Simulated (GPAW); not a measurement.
The system is W.

```
CELL_PARAMETERS angstrom
-1.58234 1.58234 1.58234
1.58234 -1.58234 1.58234
1.58234 1.58234 -1.58234
ATOMIC_POSITIONS crystal
W 0.00000 0.00000 0.00000
```

- Program: GPAW 26.7.0
- Task: relaxation of cell and atoms
- Functional: RPBE
- Potentials or basis: the program's PAW data sets (release 1.2.1) made for this functional
- Cutoff: 600 eV
- Basis: pw
- k mesh: 12 × 12 × 12
- Occupations: fermi-dirac, width 0.05 eV
- Spin: no spin polarisation

At the start: pressure 9.9 GPa; volume 15.85 Å³/atom.

Task: Where does the relaxation end?

Result: Over 3 steps the energy falls by 15.7 meV/atom and the volume is 16.36 Å³/atom (+3.2 %); space group Im-3m (No. 229, to 0.05 Å).

The path:
| step | energy change (eV) | largest force (eV/Å) | pressure (GPa) | volume (Å³) |
| --- | --- | --- | --- | --- |
| 1 | 0.0000 | 0.0000 | 9.87 | 15.85 |
| 2 | -0.0142 | 0.0000 | -2.97 | 16.52 |
| 3 | -0.0157 | 0.0000 | -0.09 | 16.36 |

Final structure:
```cif
data_structure
_symmetry_space_group_name_H-M 'P 1'
_symmetry_Int_Tables_number 1
_cell_length_a 2.7700
_cell_length_b 2.7700
_cell_length_c 2.7700
_cell_angle_alpha 109.471
_cell_angle_beta 109.471
_cell_angle_gamma 109.471
_cell_volume 16.36
loop_
_atom_site_label
_atom_site_type_symbol
_atom_site_fract_x
_atom_site_fract_y
_atom_site_fract_z
_atom_site_occupancy
W1 W 0.00000 0.00000 0.00000 1
```

Caveat: the real-space grid changes only in steps as the cell moves.

The RPBE cell relaxation behind this took 20 s of wall time on one thread of Arm Neoverse V2. The host was shared, so the time is rough.
